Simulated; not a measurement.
# LiMgVO4: the band gap up the ladder of functionals

One table from this session's results is given with a row withheld; the runs are named, their logs left out.

Code: an electronic-structure code. PAW datasets, plane waves. Calculated at 0 K for a non-magnetic cell.

## The cell

The cell was relaxed beforehand with r2SCAN.

It is orthorhombic, Cmcm (No. 63); conventional cell a = 5.624 Å, b = 8.569 Å, c = 6.214 Å, 10.70 Å³ an atom. Around Li lie 4 O at 1.93–2.08 Å; around Mg lie 6 O at 2.07–2.12 Å; around V lie 4 O at 1.68–1.75 Å; around O lie 1 V at 1.68 Å and 1 Li at 1.93 Å and 1 Mg at 2.07 Å; around O lie 1 V at 1.75 Å and 1 Li at 2.08 Å and 2 Mg at 2.12 Å.

As a file:

```
CELL_PARAMETERS angstrom
2.81224 -4.28456 0.00000
2.81224 4.28456 0.00000
0.00000 0.00000 6.21449
ATOMIC_POSITIONS crystal
Li 0.83768 0.16232 0.75000
Li 0.16232 0.83768 0.25000
Mg 0.50000 0.50000 0.50000
Mg 0.50000 0.50000 0.00000
V 0.14549 0.85451 0.75000
V 0.85451 0.14549 0.25000
O 0.25896 0.74104 0.97032
O 0.73544 0.77511 0.25000
O 0.26456 0.22489 0.75000
O 0.74104 0.25896 0.47032
O 0.74104 0.25896 0.02968
O 0.77511 0.73544 0.75000
O 0.22489 0.26456 0.25000
O 0.25896 0.74104 0.52968
```

Set-up of the first run:

input.yaml

```yaml
crystal:
  lattice:
    - [2.8122411374, -4.2845572917, 0.0]
    - [2.8122411374, 4.2845572917, 0.0]
    - [0.0, 0.0, 6.2144921541]
  atoms:
    - { symbol: Li, position: [0.8376761497, 0.1623238503, 0.75] }
    - { symbol: Li, position: [0.1623238503, 0.8376761497, 0.25] }
    - { symbol: Mg, position: [0.5, 0.5, 0.5] }
    - { symbol: Mg, position: [0.5, 0.5, 0.0] }
    - { symbol: V, position: [0.1454913232, 0.8545086768, 0.75] }
    - { symbol: V, position: [0.8545086768, 0.1454913232, 0.25] }
    - { symbol: O, position: [0.2589570246, 0.7410429754, 0.9703180997] }
    - { symbol: O, position: [0.7354377752, 0.7751112423, 0.25] }
    - { symbol: O, position: [0.2645622248, 0.2248887577, 0.75] }
    - { symbol: O, position: [0.7410429754, 0.2589570246, 0.4703180997] }
    - { symbol: O, position: [0.7410429754, 0.2589570246, 0.0296819003] }
    - { symbol: O, position: [0.7751112423, 0.7354377752, 0.75] }
    - { symbol: O, position: [0.2248887577, 0.2645622248, 0.25] }
    - { symbol: O, position: [0.2589570246, 0.7410429754, 0.5296819003] }
kpoints:
  mp_grid: { grid: [6, 6, 4] }
  band_path:
    path:
      - [[0.0, 0.0, 0.0], [-0.5, 0.5, 5.555639440005e-34], [-0.3577043423825, 0.6422956576175, 6.838819177589e-34]]
      - [[0.3577043423825, 0.3577043423825, 3.225670915586e-34], [0.0, 0.0, 0.0], [-6.443236300778e-51, 1.240660946784e-50, 0.5], [0.3577043423825, 0.3577043423825, 0.5]]
      - [[-0.3577043423825, 0.6422956576175, 0.5], [-0.5, 0.5, 0.5], [-0.5, 0.5, 5.555639440005e-34]]
      - [[0.0, 0.0, 0.0], [3.662734893789e-17, 0.5, 5.032245046588e-34], [3.662734893789e-17, 0.5, 0.5], [-6.443236300778e-51, 1.240660946784e-50, 0.5], [-0.5, 0.5, 0.5]]
    npoints: 10
hamiltonian:
  xc: pbe
scf:
  occupations: { method: fermi_dirac, width: 0.02 }
  n_extra_bands: 7
output:
  forces: true
  stress: true
  eigenvalues: true
```

Steps of the session up to this table: PBE bands along the symmetry lines; r2SCAN; Single point with HSE06; Single point with PBE0.

One table of the session follows, with a row left open; its other results are not shown here.

| level | gap (eV) |
| --- | --- |
| PBE | 3.45 |
| r2SCAN | 3.80 |
| HSE06 | 5.06 |
| PBE0 | ? |

Q: Estimate the row for PBE0 from the others.

The run gave: gap (eV): 5.84. In the column «gap (eV)» it is the highest.

Meshes: PBE 6×6×4, r2SCAN 6×6×4, HSE06 4×4×2, PBE0 4×4×2

The gap runs from 3.45 eV (PBE) to 5.84 eV (PBE0). PBE reaches 68 % of the HSE06 value, and r2SCAN 75 %. PBE0 lies 0.78 eV above HSE06, which differs from it by screening the long-range exchange.

Caveats from the session: Warnings in the runs' records: stress scf threshold loose, stress exchange threshold loose.

Wall times with 14 atoms in the input: r2SCAN single point, 25 s; PBE band structure, 46 s; PBE0 single point, 1.7 min; HSE06 single point, 2.2 min. They ran on one NVIDIA H100 GPU, with 2 threads of AMD EPYC 7R13 (Zen 3). Each time covers all that its run computed. The hosts were shared, so the times are rough. The program was a development build.
